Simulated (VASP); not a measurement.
# HfB (Fm-3m) in VASP: further runs

The runs below take HfB through single point, with PBE.

Program: VASP 6.6.1. These are calculated values, not measurements. Logs are shortened: lines on timing, memory, paths and dates and some standing lists are left out, and cuts for length are marked.

### 1 The crystal as given

It takes space group Fm-3m (No. 225, cubic). The conventional cell has a = 4.620 Å, b = 4.620 Å, c = 4.620 Å, α = 90.00°, β = 90.00°, γ = 90.00°. Hf (site symmetry m-3m) is surrounded by 6 B at 2.31 Å. B (site symmetry m-3m) has 6 Hf at 2.31 Å as nearest neighbours.

### 2 Single point, PBE

Contents of INCAR:

```
SYSTEM = HfB
  PREC = Accurate
  ENCUT = 520
  EDIFF = 1E-7
  ISMEAR = 0
  SIGMA = 0.1
  LREAL = .FALSE.
  LASPH = .TRUE.
  NELM = 100
  ALGO = Normal
  ISIF = 2
  LWAVE = .FALSE.
  LCHARG = .FALSE.
  GGA = PE
  ADDGRID = .FALSE.
```

Contents of KPOINTS:

```
Automatic mesh
0
G
  13 13 13
  0 0 0
```

Contents of POSCAR:

```
HfB
1.0
    0.0000000000      2.3100000000      2.3100000000
    2.3100000000      0.0000000000      2.3100000000
    2.3100000000      2.3100000000      0.0000000000
Hf B
1 1
Direct
    0.5151560000      0.4972490000      0.5170180000
   -0.0078840000     -0.0130770000      0.0248910000
```

Potentials or basis: VASP PAW PBE potentials, release 64 (Hf_pv, B_s).

Started as:

```bash
cat potpaw_PBE.64/Hf_pv/POTCAR potpaw_PBE.64/B_s/POTCAR > POTCAR
mpirun -np 1 vasp_std > vasp.out
```

OUTCAR:

```text
SYSTEM = HfB
   PREC = Accurate
   ENCUT = 520
   EDIFF = 1E-7
   ISMEAR = 0
   LREAL = .FALSE.
   LASPH = .TRUE.
   NELM = 100
   ISIF = 2
   GGA = PE

 Found   1099 irreducible k-points:

 Following reciprocal coordinates:
            Coordinates               Weight
  0.000000  0.000000  0.000000      1.000000
  0.076923  0.000000  0.000000      2.000000
  0.000000  0.076923  0.000000      2.000000
  0.000000  0.000000  0.076923      2.000000
  0.076923  0.076923  0.076923      2.000000
  0.153846  0.000000  0.000000      2.000000
   k-points           NKPTS =   1099   k-points in BZ     NKDIM =   1099   number of bands    NBANDS=     10
   number of dos      NEDOS =    301   number of ions     NIONS =      2
   total plane-waves  NPLWV =  13824
   dimension x,y,z NGX =    24 NGY =   24 NGZ =   24
   dimension x,y,z NGXF=    48 NGYF=   48 NGZF=   48
   ions per type =               1   1
   NGX,Y,Z   is equivalent  to a cutoff of  12.21, 12.21, 12.21 a.u.
   NGXF,Y,Z  is equivalent  to a cutoff of  24.43, 24.43, 24.43 a.u.
 SYSTEM =  HfB
   PREC   = accura    normal or accurate (medium, high low for compatibility)
   ISTART =      0    job   : 0-new  1-cont  2-samecut
   ICHARG =      2    charge: 1-file 2-atom 10-const
   ISPIN  =      1    spin polarized calculation?
   LNONCOLLINEAR =      F non collinear calculations
   LSORBIT =      F    spin-orbit coupling
   LASPH  =      T    aspherical Exc in radial PAW
   ENCUT  =  520.0 eV  38.22 Ry    6.18 a.u.   6.07  6.07  6.07*2*pi/ulx,y,z
   NELM   =    100;   NELMIN=  2; NELMDL= -5     # of ELM steps
   EDIFF  = 0.1E-06   stopping-criterion for ELM
   LREAL  =      F    real-space projection
   EDIFFG = 0.1E-05   stopping-criterion for IOM
   NSW    =      0    number of steps for IOM
   IBRION =     -1    ionic relax: 0-MD 1-quasi-New 2-CG
   NFREE  =      0    steps in history (QN), initial steepest desc. (CG)
   ISIF   =      2    stress and relaxation
   ISYM   =      2    0-nonsym 1-usesym 2-fastsym
   POTIM  = 0.5000    time-step for ionic-motion
   TEBEG  =    0.0;   TEEND  =   0.0 temperature during run
   PSTRESS=    0.0 pullay stress
   NELECT =      13.0000    total number of electrons
   NUPDOWN=      -1.0000    fix difference up-down
   EMIN   =  10.00;   EMAX   =-10.00  energy-range for DOS
   EFERMI =   0.00;   METHOD = LEGACY
   ISMEAR =     0;   SIGMA  =   0.10  broadening in eV -4-tet -1-fermi 0-gaus
   EFERMI_NEDOS =   21; number of points for ismear=-14 and -15
   IALGO  =     38    algorithm
   IMIX   =      4    mixing-type and parameters
     AMIX     =   0.40;   BMIX     =  1.00
     AMIX_MAG =   1.60;   BMIX_MAG =  1.00
  volume/ion in A,a.u.               =      12.33        83.18
  Fermi-wavevector in a.u.,A,eV,Ry     =   1.322617  2.499383 23.800871  1.749315
  Thomas-Fermi vector in A             =   2.452285
   LORBIT       =      0    0 simple, 1 ext, 2 COOP (PROOUT), +10 PAW based schemes
   GGA     = PE    functional components
   LHFCALC =     F    Hartree Fock is set to
   AEXX    =    0.0000 exact exchange contribution
   IVDW    =     0    specifies the selected vdW correction
   LEPSILON=     F    determine dielectric tensor
   LRPA    =     F    only Hartree local field effects (RPA)
 non-spin polarized calculation
 Gauss-broadening in eV      SIGMA  =   0.10
  energy-cutoff  :      520.00
  volume of cell :       24.65
 maximum number of plane-waves:       676
   NGX = 13   NGY = 13   NGZ = 13

 number of electron      13.0000000 magnetization

 Free energy of the ion-electron system (eV)
  ---------------------------------------------------
  ext. energy  EPLUGINS =         0.00000000
  ---------------------------------------------------
  free energy    TOTEN  =       -17.11355598 eV

  energy without entropy =      -17.10884648  energy(sigma->0) =      -17.11120123

 E-fermi :   5.7105     XC(G=0): -12.2656

 val. band max:        5.7099979155   @ k =   0.0000   0.0769   0.3077
 cond. band min:       5.7116680358   @ k =  -0.4615   0.2308   0.4615
 fundamental gap:      0.0016701203
 Fermi energy:         5.7104975286

 k-point     1 :       0.0000    0.0000    0.0000
  band No.  band energies     occupation
      1     -22.5780      2.00000
      2     -22.5709      2.00000
      3     -22.5691      2.00000
      4      -3.8412      2.00000
      5       7.7805      0.00000
      6       7.7937      0.00000
      7       7.9325      0.00000
      8       9.1542      0.00000
      9       9.6572      0.00000
     10       9.8525      0.00000

 k-point     2 :       0.0769    0.0000    0.0000
  band No.  band energies     occupation
      1     -22.6177      2.00000
      2     -22.5798      2.00000
      3     -22.5744      2.00000
      4      -3.6694      2.00000
      5       7.2047      0.00000
      6       7.6507      0.00000
      7       7.7780      0.00000
      8       8.6343      0.00000
      9       8.8431      0.00000
     10      10.0401      0.00000

 k-point     3 :       0.0000    0.0769    0.0000
  band No.  band energies     occupation
      1     -22.6182      2.00000
      2     -22.5793      2.00000
      3     -22.5745      2.00000
      4      -3.6692      2.00000
      5       7.1904      0.00000
      6       7.6584      0.00000
      7       7.7971      0.00000
      8       8.6915      0.00000
      9       8.8213      0.00000
     10       9.9454      0.00000

 k-point     4 :       0.0000    0.0000    0.0769
  band No.  band energies     occupation
      1     -22.6183      2.00000
      2     -22.5792      2.00000
      3     -22.5745      2.00000
      4      -3.6692      2.00000
      5       7.1892      0.00000
      6       7.6579      0.00000
      7       7.7996      0.00000
      8       8.7089      0.00000
      9       8.8074      0.00000
     10       9.9367      0.00000

 k-point     5 :       0.0769    0.0769    0.0769
  band No.  band energies     occupation
      1     -22.6176      2.00000
      2     -22.5798      2.00000
      3     -22.5744      2.00000
      4      -3.6695      2.00000
      5       7.2098      0.00000
      6       7.6454      0.00000
      7       7.7735      0.00000
      8       8.6349      0.00000
      9       8.8323      0.00000
     10      10.0704      0.00000

 k-point     6 :       0.1538    0.0000    0.0000
  band No.  band energies     occupation
      1     -22.7397      2.00000
      2     -22.5925      2.00000
      3     -22.5869      2.00000
      4      -3.1751      2.00000
      5       6.1255      0.00000
      6       6.8199      0.00000
      7       6.8791      0.00000
      8       8.8417      0.00000
      9       8.9022      0.00000
     10      10.4405      0.00000

 [... further k-points ...]

------------------------ aborting loop because EDIFF is reached ----------------------------------------

  FORCE on cell =-STRESS in cart. coord.  units (eV):
  Direction    XX          YY          ZZ          XY          YZ          ZX
  --------------------------------------------------------------------------------------
  -------------------------------------------------------------------------------------
  Total        4.6710052      4.7325289      4.9774013     -0.0042171     -0.0606666     -0.0097448
  in kB      303.5673095    307.5657116    323.4799034     -0.2740669     -3.9427062     -0.6333131
  external PRESSURE =     311.5376415 kB  Pullay stress =       0.0000000 kB

 VOLUME and BASIS-vectors are now :
 -----------------------------------------------------------------------------
  energy-cutoff  :      520.00
  volume of cell :       24.65
      direct lattice vectors                 reciprocal lattice vectors
     0.000000000  2.310000000  2.310000000    -0.216450216  0.216450216  0.216450216
     2.310000000  0.000000000  2.310000000     0.216450216 -0.216450216  0.216450216
     2.310000000  2.310000000  0.000000000     0.216450216  0.216450216 -0.216450216

 POSITION                                       TOTAL-FORCE (eV/Angst)
 -----------------------------------------------------------------------------------
      2.34296      2.38432      2.33866        -0.062739     -0.390661     -0.884087
      2.33729      2.34929      4.57158         0.062739      0.390661      0.884087
 -----------------------------------------------------------------------------------
    total drift:                                0.000032      0.000008      0.000016

  FREE ENERGIE OF THE ION-ELECTRON SYSTEM (eV)
  ---------------------------------------------------
  free  energy   TOTEN  =       -17.1135559813 eV

  energy  without entropy=      -17.1088464759  energy(sigma->0) =      -17.11120123
```

Wall time 70 s (1 thread of Intel Xeon 6975P-C (Granite Rapids), shared host); peak memory 0.42 GiB.

The run converged, but some of its settings lie outside the range that counts as converged, so its numbers aren't taken as properties of the crystal.

What came out:

| Quantity | Value |
| --- | --- |
| Free energy | -17.1136 eV |
| Pressure | 31.2 GPa |
| Largest force | 0.969 eV/Å |
| Band gap on the k mesh | none (metal or under the smearing width) |

### 3 Single point, PBE

INCAR is that of step 2.

Contents of KPOINTS:

```
Automatic mesh
0
G
  15 15 15
  0 0 0
```

Contents of POSCAR:

```
HfB
1.0
    0.0000000000      2.3100000000      2.3100000000
    2.3100000000      0.0000000000      2.3100000000
    2.3100000000      2.3100000000      0.0000000000
Hf B
1 1
Direct
    0.5000000000      0.5000000000      0.5000000000
    0.0000000000      0.0000000000      0.0000000000
```

Potentials or basis: VASP PAW PBE potentials, release 64 (Hf_pv, B_s).

Started as:

```bash
cat potpaw_PBE.64/Hf_pv/POTCAR potpaw_PBE.64/B_s/POTCAR > POTCAR
mpirun -np 1 vasp_std > vasp.out
```

Run time: 9 s. Hardware: 1 thread of Intel Xeon 6975P-C (Granite Rapids), shared host; peak memory 0.16 GiB.

The run converged, but some of its settings lie outside the range that counts as converged, so its numbers aren't taken as properties of the crystal.

Results:

```yaml
Free_energy: -17.1543 eV
Pressure: 30.8 GPa
Band_gap_on_the_k_mesh: none (metal or under the smearing width)
```

Caveat: the pressure on the cell as given is tens of GPa.

### 4 Single point, PBE

INCAR is that of step 3.

KPOINTS is that of step 3.

Contents of POSCAR:

```
HfB
1.0
    0.0000000000      2.3100000000      2.3100000000
    2.3100000000      0.0000000000      2.3100000000
    2.3100000000      2.3100000000      0.0000000000
Hf B
1 1
Direct
    0.5151560000      0.4972490000      0.5170180000
   -0.0078840000     -0.0130770000      0.0248910000
```

Started as:

```bash
cat potpaw_PBE.64/Hf_pv/POTCAR potpaw_PBE.64/B_s/POTCAR > POTCAR
mpirun -np 1 vasp_std > vasp.out
```

Wall time 1.8 min (1 thread of Intel Xeon 6975P-C (Granite Rapids), shared host); peak memory 0.59 GiB.

The run converged, but some of its settings lie outside the range that counts as converged, so its numbers aren't taken as properties of the crystal.

What came out:

| Property | Result |
| --- | --- |
| Free energy | -17.1125 eV |
| Pressure | 31.3 GPa |
| Largest force | 0.995 eV/Å |
| Band gap on the k mesh | none (metal or under the smearing width) |

### 5 Single point, PBE

Changes to INCAR since step 4:

```diff
@@ -2,3 +2,3 @@
   PREC = Accurate
-  ENCUT = 520
+  ENCUT = 650
   EDIFF = 1E-7
```

KPOINTS is that of step 4.

Contents of POSCAR:

```
HfB
1.0
    0.0000000000      2.3100000000      2.3100000000
    2.3100000000      0.0000000000      2.3100000000
    2.3100000000      2.3100000000      0.0000000000
Hf B
1 1
Direct
    0.5000000000      0.5000000000      0.5000000000
    0.0000000000      0.0000000000      0.0000000000
```

Potentials or basis: VASP PAW PBE potentials, release 64 (Hf_pv, B_s).

Started as:

```bash
cat potpaw_PBE.64/Hf_pv/POTCAR potpaw_PBE.64/B_s/POTCAR > POTCAR
mpirun -np 1 vasp_std > vasp.out
```

OUTCAR:

```text
SYSTEM = HfB
   PREC = Accurate
   ENCUT = 650
   EDIFF = 1E-7
   ISMEAR = 0
   LREAL = .FALSE.
   LASPH = .TRUE.
   NELM = 100
   ISIF = 2
   GGA = PE

 Found    120 irreducible k-points:

 Following reciprocal coordinates:
            Coordinates               Weight
  0.000000  0.000000  0.000000      1.000000
  0.066667  0.000000  0.000000      8.000000
  0.133333  0.000000  0.000000      8.000000
  0.200000  0.000000  0.000000      8.000000
  0.266667  0.000000  0.000000      8.000000
  0.333333  0.000000  0.000000      8.000000
   k-points           NKPTS =    120   k-points in BZ     NKDIM =    120   number of bands    NBANDS=     10
[... 157 lines left out ...]
  --------------------------------------------------------------------------------------
  -------------------------------------------------------------------------------------
  Total        4.7424165      4.7424165      4.7424165      0.0000000      0.0000000      0.0000000
  in kB      308.2083047    308.2083047    308.2083047      0.0000000      0.0000000      0.0000000
  external PRESSURE =     308.2083047 kB  Pullay stress =       0.0000000 kB

 VOLUME and BASIS-vectors are now :
 -----------------------------------------------------------------------------
  energy-cutoff  :      650.00
  volume of cell :       24.65
      direct lattice vectors                 reciprocal lattice vectors
     0.000000000  2.310000000  2.310000000    -0.216450216  0.216450216  0.216450216
     2.310000000  0.000000000  2.310000000     0.216450216 -0.216450216  0.216450216
     2.310000000  2.310000000  0.000000000     0.216450216  0.216450216 -0.216450216

 POSITION                                       TOTAL-FORCE (eV/Angst)
 -----------------------------------------------------------------------------------
      2.31000      2.31000      2.31000         0.000000     -0.000000      0.000000
      0.00000      0.00000      0.00000        -0.000000      0.000000     -0.000000
 -----------------------------------------------------------------------------------
    total drift:                                0.000000      0.000000      0.000000

  FREE ENERGIE OF THE ION-ELECTRON SYSTEM (eV)
  ---------------------------------------------------
  free  energy   TOTEN  =       -17.1553176507 eV

  energy  without entropy=      -17.1507906891  energy(sigma->0) =      -17.15305417
```

OSZICAR:

```text
N       E                     dE             d eps       ncg     rms          rms(c)
DAV:   1     0.153188709254E+02    0.15319E+02   -0.81303E+03  3350   0.155E+03
DAV:   2    -0.176774113453E+02   -0.32996E+02   -0.31513E+02  3716   0.330E+02
DAV:   3    -0.188184838877E+02   -0.11411E+01   -0.11119E+01  3854   0.453E+01
DAV:   4    -0.188300295943E+02   -0.11546E-01   -0.11348E-01  3924   0.290E+00
DAV:   5    -0.188301332925E+02   -0.10370E-03   -0.10354E-03  3572   0.198E-01    0.665E+01
DAV:   6    -0.172268010227E+02    0.16033E+01   -0.54049E+00  4040   0.394E+01    0.424E+01
DAV:   7    -0.171817264210E+02    0.45075E-01   -0.90904E-01  4230   0.116E+01    0.956E+00
DAV:   8    -0.171553399749E+02    0.26386E-01   -0.11987E-01  4102   0.552E+00    0.792E-01
DAV:   9    -0.171553132175E+02    0.26757E-04   -0.20560E-03  3018   0.432E-01    0.203E-01
DAV:  10    -0.171553187282E+02   -0.55107E-05   -0.88156E-05  3936   0.160E-01    0.313E-02
DAV:  11    -0.171553179512E+02    0.77702E-06   -0.31902E-06  3888   0.211E-02    0.837E-03
DAV:  12    -0.171553176139E+02    0.33731E-06   -0.88680E-07  3936   0.187E-02    0.175E-03
DAV:  13    -0.171553176507E+02   -0.36840E-07   -0.38155E-09  1728   0.812E-04
   1 F= -.17155318E+02 E0= -.17153054E+02  d E =-.452696E-02
```

stdout:

```text
POSCAR found type information on POSCAR HfB
 POSCAR found :  2 types and       2 ions
 scaLAPACK will be used
 LDA part: xc-table for (Slater+PW92), standard interpolation
 POSCAR, INCAR and KPOINTS ok, starting setup
 FFT: planning ... GRIDC
 FFT: planning ... GRID_SOFT
 FFT: planning ... GRID
 WAVECAR not read
 entering main loop
```

Wall time 18 s (1 thread of Intel Xeon 6975P-C (Granite Rapids), shared host); peak memory 0.2 GiB.

The run converged, but some of its settings lie outside the range that counts as converged, so its numbers aren't taken as properties of the crystal.

Results:

| Quantity | Value |
| --- | --- |
| Free energy | -17.1553 eV |
| Pressure | 30.8 GPa |
| Band gap on the k mesh | none (metal or under the smearing width) |

Caveat: the pressure on the cell as given is tens of GPa.
